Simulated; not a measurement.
**LaSi2Ru2**

```yaml
crystal:
  lattice:
    - [-2.10980, 2.10980, 4.97530]
    - [2.10980, -2.10980, 4.97530]
    - [2.10980, 2.10980, -4.97530]
  atoms:
    - { symbol: La, position: [0.00000, 0.00000, 0.00000] }
    - { symbol: Si, position: [0.37500, 0.37500, 0.00000] }
    - { symbol: Si, position: [0.62500, 0.62500, 0.00000] }
    - { symbol: Ru, position: [0.75000, 0.25000, 0.50000] }
    - { symbol: Ru, position: [0.25000, 0.75000, 0.50000] }
```

Atoms are numbered in the order listed.

The geometry is COD entry 1538187, unchecked; take it as a test cell. Its inner coordinates are ideal values, not refined ones.

Spin polarisation is left out, and whether a magnetic state lies lower isn't shown here.

No spin–orbit coupling, which matters for the heavy atoms here.

Levels of theory: DFT, PBE, all-electron LAPW, scalar-relativistic; DFT, PBE, PAW with the program's default frozen-core files, scalar-relativistic.

For LAPW: a Γ-centred 10×10×10 k mesh, Fermi–Dirac smearing of 0.03 eV, basis error target 0.5 meV/atom, no spin polarisation. PAW takes a cutoff of 420 eV at this cell. The runs share mesh, smearing and spin set-up. Values come from LAPW unless marked.

```
Pressure at this cell                                                                                                  : -1.45 GPa
Band gap                                                                                                               : none: with an odd electron count and no spin polarisation the bands can't all be full, a metal in this set-up (spin order or a larger cell could open a gap)
Largest force                                                                                                          : 1.549 eV/Å on Si2
Density of states at the Fermi level (0.2 eV bin)                                                                      : 2.91 states/eV per cell
Löwdin charges (with 0.28 e of the cell spilling out of the atomic basis, so their sizes and signs hang on that basis) : La1 0.23, Si2 -0.05, Ru4 0.07 e
Bader charges (from the PAW run)                                                                                       : La1 +1.48, Si2 +0.01, Ru4 -0.75 e
Volume per atom                                                                                                        : 17.72 Å³
```

Timing: of two timed runs behind this (inputs of 5 atoms), the shorter took 85 s of wall time and the longer 4.6 min, on 2 threads of Intel Xeon Platinum 8259CL (Skylake/Cascade Lake). Launch command: `dft run input.yaml --threads 2 --pin off --max-ram 6144MiB --backend cpu --events-out ev --progress --plain --runs-dir out`. The hosts were shared, so the times are rough. The program was a development build.
